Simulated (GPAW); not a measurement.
# HfS3 (P2_1/m) in GPAW: a series of runs

Aim: see how the results for HfS3 move with the level of theory and the settings. Levels: TB-mBJ, r2SCAN. Tasks: single point, band structure.

Program: GPAW 26.7.0. These are calculated values, not measurements. Logs are shortened: lines on timing, memory, paths and dates and some standing lists are left out, and cuts for length are marked. The log counts tension as positive stress, the text compression.

**What was measured.**

From “Insulator-to-superconductor transition in quasi-one-dimensional HfS3 under pressure”, 2021, arxiv:2111.02060, for a bulk crystal of HfS3: band gap 2.45 eV (optical).

The runs below are set against these values where they give the same quantity.

## (1) The structure

The structure is monoclinic, space group P2_1/m (No. 11). The conventional cell has a = 5.134 Å, b = 3.599 Å, c = 9.169 Å, α = 90.00°, β = 97.56°, γ = 90.00°. Hf (site symmetry m) is surrounded by 8 S at 2.58 to 2.72 Å. S (site symmetry m) is surrounded by 1 S at 2.07 Å. S (site symmetry m) has 4 Hf at 2.58 to 2.72 Å as nearest neighbours. S (site symmetry m) is surrounded by 1 S at 2.07 Å.

The cell is a database's computed one.

## (2) Single point, TB-mBJ

The input, run.py:

```python
from ase import Atoms
from ase.dft.bandgap import bandgap
from ase.io import write
from gpaw import GPAW, PW

atoms = Atoms(['Hf', 'Hf', 'S', 'S', 'S', 'S', 'S', 'S'],
              cell=[[5.1340115123, 0.0, 0.0],
                    [0.0, 3.59888445, 0.0],
                    [-1.205881944, 0.0, 9.0894540011]],
              scaled_positions=[[0.71441515, 0.25, 0.34864046],
                                [0.28558485, 0.75, 0.65135954],
                                [0.47284278, 0.75, 0.17804855],
                                [0.52715722, 0.25, 0.82195145],
                                [0.76229764, 0.75, 0.55190101],
                                [0.23770236, 0.25, 0.44809899],
                                [0.12427096, 0.25, 0.82181522],
                                [0.87572904, 0.75, 0.17818478]],
              pbc=True)

calc = GPAW(mode=PW(600),
            xc='TB09',
            kpts={'size': (4, 6, 2), 'gamma': True},
            occupations={'name': 'fermi-dirac', 'width': 0.05},
            nbands=53,
            convergence={'density': 1e-05, 'energy': 1e-05},
            eigensolver='cg',
            maxiter=150,
            txt='gpaw.txt')
atoms.calc = calc
energy = atoms.get_potential_energy()
calc.write('gs.gpw')
write('result.traj', atoms)
print('Fermi level:', round(calc.get_fermi_level(), 4), 'eV')
print(f'Gap: {bandgap(calc)[0]:.4f} eV, direct: {bandgap(calc, direct=True)[0]:.4f} eV')
```

Potentials or basis: GPAW PAW data sets for LDA (gpaw-data 1.2.1), pw.

The run is started by

```bash
> OMP_NUM_THREADS=1 python run.py
```

gpaw.txt:

```text
___ ___ ___ _ _ _
 |   |   |_  | | | |
 | | | | | . | | | |
 |__ |  _|___|_____|  26.7.0
 |___|_|

Input parameters:
  convergence: {density: 1e-05,
                energy: 1e-05}
  eigensolver: cg
  kpts: {gamma: True,
         size: (4, 6, 2)}
  maxiter: 150
  mode: {ecut: 600.0,
         name: pw}
  nbands: 53
  occupations: {name: fermi-dirac,
                width: 0.05}
  xc: TB09

System changes: positions, numbers, cell, pbc, initial_charges, initial_magmoms

Initialize ...

species:
  Hf:
    name:    Hafnium
    Z:       72.0
    valence: 12
    core:    60
    charge:  0.0  # [|e|]
    compensation charges:
      type: gauss
      rc: 0.41  # [Å]
      lmax: 2
    cutoffs:
      filter: 2.36  # [Å]
      core: 4.02  # [Å]
    projectors
    | kind |    occ | energy [eV] | rcut [Å] |
    |------|--------|-------------|----------|
    |   5s |  2.000 |     -66.988 |    1.397 |
    |   6s |  2.000 |      -5.250 |    1.397 |
    |   5p |  6.000 |     -35.740 |    1.307 |
    |   6p |  0.000 |      -1.470 |    1.307 |
    |   5d |  2.000 |      -2.880 |    1.334 |
    |    d |        |      24.331 |    1.334 |

    Using partial waves for Hf as LCAO basis

  S:
    name:    Sulfur
    Z:       16.0
    valence: 6
    core:    10
    charge:  0.0  # [|e|]
    compensation charges:
      type: gauss
      rc: 0.24  # [Å]
      lmax: 2
    cutoffs:
      filter: 1.77  # [Å]
      core: 1.66  # [Å]
    projectors
    | kind |    occ | energy [eV] | rcut [Å] |
    |------|--------|-------------|----------|
    |   3s |  2.000 |     -17.278 |    0.974 |
    |   3p |  4.000 |      -7.106 |    0.979 |
    |    s |        |       9.933 |    0.974 |
    |    p |        |      20.105 |    0.979 |
    |    d |        |       0.000 |    0.900 |

    Using partial waves for S as LCAO basis

Reference energy: -884230.160637  # eV

Spin-paired calculation

Convergence criteria:
 Maximum [total energy] change in last 3 cyles: 1e-05 eV / valence electron
 Maximum integral of absolute [dens]ity change: 1e-05 electrons / valence electron
 Maximum integral of absolute [eigenst]ate change: 4e-08 eV^2 / valence electron
 Maximum number of scf [iter]ations: 150
 (Square brackets indicate name in SCF output, whereas a 'c' in
 the SCF output indicates the quantity has converged.)

Symmetries present (total): 2

  ( 1  0  0)  (-1  0  0)
  ( 0  1  0)  ( 0 -1  0)
  ( 0  0  1)  ( 0  0 -1)

48 k-points: 4 x 6 x 2 Monkhorst-Pack grid + [1/8,1/12,1/4]
28 k-points in the irreducible part of the Brillouin zone
       k-points in crystal coordinates                weights
   0:     0.00000000    0.00000000    0.00000000          1/48
   1:     0.00000000    0.00000000    0.50000000          1/48
   2:     0.00000000    0.16666667    0.00000000          2/48
   3:     0.00000000    0.16666667    0.50000000          2/48
   4:     0.00000000    0.33333333    0.00000000          2/48
   5:     0.00000000    0.33333333    0.50000000          2/48
   6:     0.00000000    0.50000000    0.00000000          1/48
   7:     0.00000000    0.50000000    0.50000000          1/48
   8:     0.25000000   -0.33333333    0.00000000          2/48
   9:     0.25000000   -0.33333333    0.50000000          2/48
          ...
  27:     0.50000000    0.50000000    0.50000000          1/48

Wave functions: Plane wave expansion
  Cutoff energy: 600.000 eV
  Number of coefficients (min, max): 5584, 5636
  Pulay-stress correction: 0.000000 eV/Ang^3 (de/decut=0.000000)
  Using FFTW library
  ScaLapack parameters: grid=1x1, blocksize=None
  Wavefunction extrapolation:
    Improved wavefunction reuse through dual PAW basis

Occupation numbers: Fermi-Dirac:
  width: 0.0500  # eV

Eigensolver
   CG(niter=4, rtol=3.0e-01)

Densities:
  Coarse grid: 30*21*54 grid
  Fine grid: 60*42*108 grid
  Total Charge: 0.000000

Density mixing:
  Method: separate
  Backend: msr1
  Linear mixing parameter: 0.05
  old densities: 10
  Width of damping distribution: 1.1
  Damping of long wavelength oscillations: 20

Hamiltonian:
  XC and Coulomb potentials evaluated on a 60*42*108 grid
  Using the TB09 Exchange-Correlation functional
  External potential:
    NoExternalPotential

XC parameters: TB09 with 2 nearest neighbor stencil

Number of atoms: 8
Number of atomic orbitals: 50
Number of bands in calculation: 53
Number of valence electrons: 60
Bands to converge: occupied

... initialized

Initializing position-dependent things.

Density initialized from atomic densities
Creating initial wave functions:
  50 bands from LCAO basis set
  3 bands from random numbers

       S    S
           Hf
                 S

          S
                Hf
               S    S

Atomic positions and initial magnetic moments

Positions:
   0 Hf     3.247396    0.899721    3.168951    ( 0.0000,  0.0000,  0.0000)
   1 Hf     0.680733    2.699163    5.920503    ( 0.0000,  0.0000,  0.0000)
   2 S      2.212875    2.699163    1.618364    ( 0.0000,  0.0000,  0.0000)
   3 S      1.715255    0.899721    7.471090    ( 0.0000,  0.0000,  0.0000)
   4 S      3.248117    2.699163    5.016479    ( 0.0000,  0.0000,  0.0000)
   5 S      0.680012    0.899721    4.072975    ( 0.0000,  0.0000,  0.0000)
   6 S     -0.353004    0.899721    7.469852    ( 0.0000,  0.0000,  0.0000)
   7 S      4.281133    2.699163    1.619602    ( 0.0000,  0.0000,  0.0000)

Unit cell:
           periodic     x           y           z      points  spacing
  1. axis:    yes    5.134012    0.000000    0.000000    30     0.1696
  2. axis:    yes    0.000000    3.598884    0.000000    21     0.1714
  3. axis:    yes   -1.205882    0.000000    9.089454    54     0.1683

  Lengths:   5.134012   3.598884   9.169096
  Angles:   90.000000  97.557199  90.000000

Effective grid spacing dv^(1/3) = 0.1703

iter:   1 20177.461967
iter:   2 20178.844148   +1.05  -1.06
iter:   3 20180.105037   +0.33  -1.03
iter:   4 20183.563965   -0.23  -1.13
iter:   5 20185.442863   -0.73  -1.41
iter:   6 20188.241412   -1.30  -1.61
iter:   7 20187.814922   -1.44  -1.89
iter:   8 20188.043780   -2.11  -1.95
iter:   9 20188.003621   -2.45  -2.07
iter:  10 20188.054439   -2.83  -2.09
iter:  11 20188.244188   -3.37  -2.16
[... 4 lines left out ...]
iter:  16 20190.925201   -3.45  -2.88
iter:  17 20190.847925   -3.68  -3.24
iter:  18 20190.875708   -4.00  -3.28
iter:  19 20190.872368   -4.48  -3.90
iter:  20 20190.863726   -4.98  -3.82
iter:  21 20190.866592   -5.27  -4.45
iter:  22 20190.866248   -5.97  -4.37
iter:  23 20190.874186   -6.31  -4.48
iter:  24 20190.873446   -6.84  -4.35
iter:  25 20190.875618   -7.03  -4.71
iter:  26 20190.876057   -7.84c -4.62
iter:  27 20190.877244   -7.81c -4.87
iter:  28 20190.877406   -8.63c -5.03c
iter:  29 20190.877903   -8.78c -5.05c
iter:  30 20190.879885   -8.08c -5.42c
iter:  31 20190.878622   -8.40c -5.34c
iter:  32 20190.879251   -8.48c -5.34c
iter:  33 20190.879017   -8.56c -5.49c
iter:  34 20190.879248c  -8.81c -5.71c

Converged after 34 iterations.

Dipole moment: (-0.000000, -0.000000, 0.000000) |e|*Ang

Energy contributions relative to reference atoms: (reference = -884230.160637)

Kinetic:        -61.864306
Potential:      +63.579949
External:        +0.000000
XC:            +20193.928751
Entropy (-ST):   -0.000000
Local:           -4.765147
SIC:             +0.000000
--------------------------
Free energy:   +20190.879248
Extrapolated:  +20190.879248

Showing only first 2 kpts
 Kpt  Band  Eigenvalues  Occupancy
  0    28      5.33017    2.00000
  0    29      5.51816    2.00000
  0    30      7.41852    0.00000
  0    31      8.08031    0.00000

  1    28      5.29460    2.00000
  1    29      5.48826    2.00000
  1    30      7.36292    0.00000
  1    31      8.14773    0.00000

Fermi level: 6.46293

Gap: 1.845 eV
Transition (v -> c):
  (s=0, k=0, n=29, [0.00, 0.00, 0.00]) -> (s=0, k=1, n=30, [0.00, 0.00, 0.50])
Direct/indirect transitions are different
Direct gap: 1.875 eV
Transition at: (s=0, k=1, n=29, [0.00, 0.00, 0.50])
Writing to gs.gpw (mode='')
```

stdout:

```text
Fermi level: 6.4629 eV
Gap: 1.8448 eV, direct: 1.8747 eV
```

Wall time 22 min (1 thread of AMD EPYC 7R43 (Zen 3), shared host); peak memory 0.53 GiB.

What came out:

| Quantity | Value |
| --- | --- |
| Band gap on the k mesh | 1.84 eV, indirect (least direct gap 1.87 eV) |

Caveat: a model potential gives levels but no total energy; the PAW data sets were made with another functional, which shifts forces and pressure a little; spin-orbit coupling is left out, which moves the levels of the heavy elements.

## (3) Band structure, r2SCAN

run.py: that of step 2 with these lines changed.

```diff
@@ -3,2 +3,3 @@
 from ase.io import write
+from ase.units import GPa
 from gpaw import GPAW, PW
@@ -20,4 +21,4 @@
 calc = GPAW(mode=PW(600),
-            xc='TB09',
-            kpts={'size': (4, 6, 2), 'gamma': True},
+            xc='MGGA_X_R2SCAN+MGGA_C_R2SCAN',
+            kpts={'size': (4, 5, 2), 'gamma': True},
             occupations={'name': 'fermi-dirac', 'width': 0.05},
@@ -25,3 +26,2 @@
             convergence={'density': 1e-05, 'energy': 1e-05},
-            eigensolver='cg',
             maxiter=150,
@@ -30,5 +30,18 @@
 energy = atoms.get_potential_energy()
+forces = atoms.get_forces()
+stress = atoms.get_stress()
 calc.write('gs.gpw')
 write('result.traj', atoms)
+print(f'Energy: {energy:.6f} eV')
+print('Forces (eV/A):')
+print(forces.round(4))
+print('Stress (GPa):', (stress / GPa).round(3))
 print('Fermi level:', round(calc.get_fermi_level(), 4), 'eV')
 print(f'Gap: {bandgap(calc)[0]:.4f} eV, direct: {bandgap(calc, direct=True)[0]:.4f} eV')
+
+path = atoms.cell.bandpath('GYHCEM1AXH1,MDZ,YD', npoints=80, eps=1e-4)
+bs_calc = calc.fixed_density(kpts=path, symmetry='off', nbands=83,
+                             convergence={'bands': 'CBM+6.0', 'eigenstates': 1e-6}, txt='bands.txt')
+bs = bs_calc.band_structure()
+bs.write('bs.json')
+print(f'Gap on the path: {bandgap(bs_calc)[0]:.4f} eV')
```

Potentials or basis: GPAW PAW data sets (gpaw-data 1.2.1), pw.

The run is started by

```bash
> OMP_NUM_THREADS=1 python run.py
```

gpaw.txt:

```text
__  _  _
 | _ |_)|_||  |
 |__||  | ||/\| - 26.7.0

Input parameters:
  mode=PW(ecut=600.0),
  convergence={'density': 1e-05, 'energy': 1e-05},
  kpts=MonkhorstPack(size=(4, 5, 2), gamma=True),
  maxiter=150,
  nbands=53,
  occupations=Occupations(name='fermi-dirac', width=0.05),
  xc=XC(name='MGGA_X_R2SCAN+MGGA_C_R2SCAN')

Diagonalizing LCAO Hamiltonian
Converting LCAO to pw mode

       S    S
           Hf
                 S

          S
                Hf
               S    S

Atoms  # Å, Bohr magnetons
|   | symbol |         x |        y |        z |    initial magnetic moments |
|---|--------|-----------|----------|----------|-----------------------------|
| 0 |     Hf |  3.247396 | 0.899721 | 3.168951 | ( 0.0000,  0.0000,  0.0000) |
| 1 |     Hf |  0.680733 | 2.699163 | 5.920503 | ( 0.0000,  0.0000,  0.0000) |
| 2 |      S |  2.212875 | 2.699163 | 1.618364 | ( 0.0000,  0.0000,  0.0000) |
| 3 |      S |  1.715255 | 0.899721 | 7.471090 | ( 0.0000,  0.0000,  0.0000) |
| 4 |      S |  3.248117 | 2.699163 | 5.016479 | ( 0.0000,  0.0000,  0.0000) |
[... 181 lines left out ...]

Fermi level: 6.127
Eigenvalues  # (at kpt = [0.000, 0.000, 0.000])
| band index |      eig [eV] | occ [0-2] |
|------------|---------------|-----------|
|          0 |       -58.103 |     2.000 |
|        ... |               |           |
|         22 |         3.236 |     2.000 |
|         23 |         4.254 |     2.000 |
|         24 |         4.740 |     2.000 |
|         25 |         4.930 |     2.000 |
|         26 |         4.969 |     2.000 |
|         27 |         5.091 |     2.000 |
[... 8 lines left out ...]
|         36 |        10.231 |     0.000 |
|         37 |        10.353 |     0.000 |
|        ... |               |           |
|         52 |        16.366 |     0.000 |

Gap: 1.471 eV
Transition (v -> c):
  (s=0, k=0, n=29, [0.00, 0.00, 0.00]) -> (s=0, k=1, n=30, [0.00, 0.00, 0.50])
Direct/indirect transitions are different
Direct gap: 1.500 eV
Transition at: (s=0, k=1, n=29, [0.00, 0.00, 0.50])

Forces  # eV/Ang
|        x |        y |        z |
|----------|----------|----------|
|  0.00173 |  0.00000 |  0.05053 |  # Hf   0
| -0.00173 | -0.00000 | -0.05053 |  # Hf   1
| -0.21065 | -0.00000 | -0.06130 |  # S    2
|  0.21065 |  0.00000 |  0.06130 |  # S    3
| -0.00602 |  0.00002 |  0.06206 |  # S    4
|  0.00602 | -0.00002 | -0.06206 |  # S    5
| -0.20997 | -0.00000 |  0.07121 |  # S    6
|  0.20997 |  0.00000 | -0.07121 |  # S    7

Stress tensor  # eV/Ang^3
|         x |         y |         z |
|-----------|-----------|-----------|
| -0.007245 |  0.000000 | -0.000032 |
|  0.000000 | -0.006760 |  0.000000 |
| -0.000032 |  0.000000 | -0.004704 |

# Writing to gs.gpw (mode='')
```

bands.txt:

```text
Diagonalizing LCAO Hamiltonian
Converting LCAO to pw mode
convergence criteria:
- Maximum integral of absolute [eigenst]ate change: 1e-06 eV^2 / valence electron
maximum number of iterations: 150

SCF iterations
|iter     | |      energy | eigst |  dens |
|---------|-|-------------|-------|-------|
|iter:   1| |             | +1.21 |       |
|iter:   2| |             | -0.19 |       |
[... 87 lines left out ...]
         [ 0.        ,  0.3       ,  0.5       ],
         [ 0.        ,  0.33333333,  0.5       ],
         [ 0.        ,  0.36666667,  0.5       ],
         [ 0.        ,  0.4       ,  0.5       ],
         [ 0.        ,  0.43333333,  0.5       ],
         [ 0.        ,  0.46666667,  0.5       ],
         [ 0.        ,  0.5       ,  0.5       ]])),
  maxiter=150,
  nbands=83,
  occupations=Occupations(name='fermi-dirac', width=0.05),
  symmetry=Symmetry(point_group=False, time_reversal=False),
  xc=XC(name='MGGA_X_R2SCAN+MGGA_C_R2SCAN')
```

Wall time 30 min (1 thread of AMD EPYC 7R43 (Zen 3), shared host); peak memory 1.2 GiB.

What came out:

- Free energy: -98.8382 eV
- Pressure: 1.0 GPa
- Largest force: 0.222 eV/Å
- Band gap on the k mesh: 1.47 eV, indirect (least direct gap 1.50 eV)
- Band gap along the path: 1.47 eV, indirect (least direct gap 1.50 eV)

Forces on the atoms (eV/Å):
```
Hf   0.002  0.000  0.051
Hf  -0.002  0.000 -0.051
S   -0.211  0.000 -0.061
S    0.211  0.000  0.061
S   -0.006  0.000  0.062
S    0.006  0.000 -0.062
S   -0.210  0.000  0.071
S    0.210  0.000 -0.071
```

Levels at the corners of the path, in eV from the valence-band top:
| point | band 28 | band 29 | band 30 | band 31 | band 32 | band 33 |
| --- | --- | --- | --- | --- | --- | --- |
| Γ | -0.27 | -0.17 | 0.00 | 1.54 | 2.18 | 4.09 |
| Y | -0.28 | -0.21 | -0.03 | 1.47 | 2.27 | 4.07 |
| H | -0.44 | -0.24 | -0.22 | 1.84 | 1.98 | 2.22 |
| C | -0.52 | -0.26 | -0.22 | 1.82 | 2.00 | 2.22 |
| E | -1.60 | -1.07 | -1.07 | 2.19 | 2.19 | 3.98 |
| M1 | -1.59 | -1.06 | -1.06 | 2.21 | 2.21 | 3.94 |
| A | -1.66 | -0.98 | -0.98 | 2.18 | 2.18 | 3.91 |
| X | -0.22 | -0.21 | -0.17 | 1.82 | 2.01 | 2.19 |
| H1 | -0.44 | -0.24 | -0.22 | 1.84 | 1.98 | 2.22 |
| M | -1.59 | -1.06 | -1.06 | 2.21 | 2.21 | 3.94 |
| D | -1.93 | -0.78 | -0.78 | 4.05 | 4.05 | 4.48 |
| Z | -1.89 | -0.78 | -0.78 | 4.03 | 4.03 | 4.46 |
| Y | -0.28 | -0.21 | -0.03 | 1.47 | 2.27 | 4.07 |
| D | -1.93 | -0.78 | -0.78 | 4.05 | 4.05 | 4.48 |

Caveat: the PAW data sets were made with another functional, which shifts forces and pressure a little; spin-orbit coupling is left out, which moves the levels of the heavy elements.

## (4) Against experiment

Step 2. Against the measured gap of HfS3, 2.45 eV (optical; “Insulator-to-superconductor transition in quasi-one-dimensional HfS3 under pressure”, 2021, arxiv:2111.02060), the calculated 1.84 eV is off by -0.61 eV. Spin-orbit coupling on Hf is left out. The value is that of TB-mBJ on a finite k mesh, which can miss the band edges, without temperature or zero-point motion. The cell is a database's relaxed one, not the measured one, which moves gaps too.

Step 3. A measured gap of HfS3 is 2.45 eV (optical; “Insulator-to-superconductor transition in quasi-one-dimensional HfS3 under pressure”, 2021, arxiv:2111.02060); the calculated 1.47 eV misses it by -0.98 eV. Spin-orbit coupling on Hf is left out. The value is that of r2SCAN, without temperature or zero-point motion. The cell is a database's relaxed one, not the measured one, which moves gaps too.
